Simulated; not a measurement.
A 6-atom cell of SrHI started from a crystallographic database with hydrogen sites as listed was relaxed with 3 functionals in a PAW code, cell and atoms free, the symmetry of the start kept (meshes: PBE-D3(BJ) 6×6×4, r2SCAN+rVV10 6×6×4, PBE-D4 6×6×4). (Simulation; spin polarisation is off.)

The PBE-D3(BJ) result:
```
Sr H I
1.0
     4.29516    0.00000    0.00000
     0.00000    4.29516    0.00000
     0.00000    0.00000    8.18336
Sr H I
2 2 2
Direct
  0.00000 0.50000 0.15622
  0.50000 0.00000 0.84378
  0.00000 0.00000 0.00000
  0.50000 0.50000 0.00000
  0.00000 0.50000 0.66462
  0.50000 0.00000 0.33538
```

The symmetry is P4/nmm (No. 129, tetragonal); conventional cell a = 4.295 Å, c = 8.183 Å, 25.16 Å³ an atom. Sr has 4 H at 2.50 Å and 4 I at 3.37 Å; H has 4 Sr at 2.50 Å and 4 I at 3.48 Å; I has 4 Sr at 3.37 Å and 4 H at 3.48 Å.

**Question.** Order the functionals by the relaxed volume, smallest first.
A. r2SCAN+rVV10
B. PBE-D4
C. PBE-D3(BJ)

**Answer.** C (25.16 Å³/atom), B (25.60 Å³/atom), A (25.84 Å³/atom).

**Question.** What lattice does PBE-D4 give?

**Answer.** a = 4.266 Å, c = 8.441 Å; the volume differs by +1.7 % from PBE-D3(BJ)'s. Sr has 4 H at 2.49 Å and 4 I at 3.38 Å; H has 4 Sr at 2.49 Å and 4 I at 3.53 Å; I has 4 Sr at 3.38 Å and 4 H at 3.53 Å.

**Question.** What lattice does r2SCAN+rVV10 give?

**Answer.** a = 4.303 Å, c = 8.375 Å; the volume differs by +2.7 % from PBE-D3(BJ)'s. Sr has 4 H at 2.51 Å and 4 I at 3.38 Å; H has 4 Sr at 2.51 Å and 4 I at 3.52 Å; I has 4 Sr at 3.38 Å and 4 H at 3.52 Å.

Wall time of the runs with 6 atoms in the input: PBE band structure, 6.6 s; PBE-D4 relaxation, 18 s; PBE-D3(BJ) relaxation, 26 s; r2SCAN+rVV10 relaxation, 63 s. They ran on 2 threads of AMD EPYC 7R13 (Zen 3). Launch command: `dft run input.yaml --threads 2 --pin off --max-ram 20275MiB --backend cpu --events-out ev --progress --plain --runs-dir out`. The times give a sense of scale, and aren't a controlled comparison. The hosts were shared, and the program was a development build.
